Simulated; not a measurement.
## Al2Pt: the effect of functional

The system is Al2Pt.

```
CELL_PARAMETERS angstrom
0.00000 2.97457 2.97457
2.97457 0.00000 2.97457
2.97457 2.97457 0.00000
ATOMIC_POSITIONS crystal
Pt 0.00000 0.00000 0.00000
Al 0.75000 0.75000 0.75000
Al 0.25000 0.25000 0.25000
```

The cell isn't the ideal one: volume scaled by 1.02.

Alike in all runs:

| Item | Value |
| --- | --- |
| Program | unnamed code |
| Task | single point |
| Potentials or basis | all-electron LAPW, scalar-relativistic |
| Cutoff | 232 eV (chosen from the basis error) |
| Basis error allowed | 0.002 eV/atom |
| k mesh | 8 × 8 × 8 |
| Occupations | fermi-dirac, width 0.05 eV |
| Spin | no spin polarisation |

```csv
functional,pressure (GPa)
LDA,-6.3
PBEsol,-3.5
r2SCAN,?
```

Q: What does the run with functional r2SCAN give?

A: Pressure -2.9 GPa.

Time and hardware: 3 timed runs behind this (inputs of 3 atoms) took 7.2 to 9.1 s of wall time each, on 2 threads of Arm Neoverse V1. The hosts were shared, so the times are rough. The program was a development build.
